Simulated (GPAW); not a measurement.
Set up this calculation in GPAW 26.7.0, as an ASE script.

```yaml
Task: relaxation of cell and atoms
Functional: PBEsol
Dispersion: D3(BJ)+ATM
Potentials_or_basis: PAW data sets generated in the run's folder for this functional
Cutoff: 800 eV
Basis: pw
k_mesh: 5 × 5 × 4
Occupations: fermi-dirac, width 0.05 eV
Spin: no spin polarisation
Maxiter: 150
Optimizer: BFGS
Fmax: 0.02 eV/Å
Max_steps: 60
Convergence: density=1e-05 forces=0.0001
```

Crystal: MgCdS2.

```xyz
4
Lattice="3.8077 0.0000 0.0000 0.0000 3.8077 0.0000 0.0000 0.0000 5.3857" Properties=species:S:1:pos:R:3 pbc="T T T"
Cd    0.0000    0.0000    0.0000
S     1.9038    1.9038    0.0000
S     0.0000    0.0000    2.6929
Mg    1.9038    1.9038    2.6929
```

The cell comes from a database or a generator and needn't be the stable form of this composition.

The input as run:

run.py

```python
from ase import Atoms
from ase.calculators.mixing import SumCalculator
from ase.filters import FrechetCellFilter
from ase.io import write
from ase.optimize import BFGS
from dftd3.ase import DFTD3
from gpaw import GPAW, PW, setup_paths

setup_paths.insert(0, '.')

atoms = Atoms(['Cd', 'S', 'S', 'Mg'],
              cell=[[3.807676, 0.0, 0.0],
                    [0.0, 3.807676, 0.0],
                    [0.0, 0.0, 5.385704]],
              scaled_positions=[[0.0, 0.0, 0.0],
                                [0.5, 0.5, 0.0],
                                [0.0, 0.0, 0.5],
                                [0.5, 0.5, 0.5]],
              pbc=True)

calc = GPAW(mode=PW(800),
            xc='PBEsol',
            kpts={'size': (5, 5, 4), 'gamma': True},
            occupations={'name': 'fermi-dirac', 'width': 0.05},
            nbands=30,
            convergence={'density': 1e-05, 'forces': 0.0001},
            maxiter=150,
            txt='gpaw.txt')
atoms.calc = SumCalculator([calc, DFTD3(damping='d3bj', params_tweaks=dict(method='pbesol', atm=True))])
opt = BFGS(FrechetCellFilter(atoms), trajectory='relax.traj', logfile='-')
done = opt.run(fmax=0.02, steps=60)
calc.write('gs.gpw')
write('result.traj', atoms)
print('Converged:', done)
print('Cell:', atoms.cell.cellpar().round(4))
print('Volume:', round(atoms.get_volume(), 4))
print(atoms.get_scaled_positions().round(5))
```

Potentials or basis: PAW data sets generated in the run's folder for this functional, pw.

The run is started by

```console
$ gpaw-setup -f PBEsol Cd Mg S
$ OMP_NUM_THREADS=1 python run.py
```

It gave:

The relaxed volume is 18.17 Å³/atom. The relaxed cell is a = 3.719 Å, b = 3.719 Å, c = 5.257 Å, α = 90.00°, β = 90.00°, γ = 90.00° and the space group after relaxing (to 0.05 Å) is P4/mmm (No. 123). The energy gained by relaxing is 24.4 meV/atom and the ionic steps are 4. The pressure after relaxing is 0.0 GPa and the band gap on the k mesh is 0.70 eV, indirect (least direct gap 1.51 eV). The dispersion energy per atom is -0.302 eV.

Caveat: the real-space grid changes only in steps as the cell moves; an odd mesh through Γ misses points on the zone boundary, where band edges often lie.

It took 2.2 min on 1 thread of Arm Neoverse V1, on a shared host, peak memory 0.31 GiB.
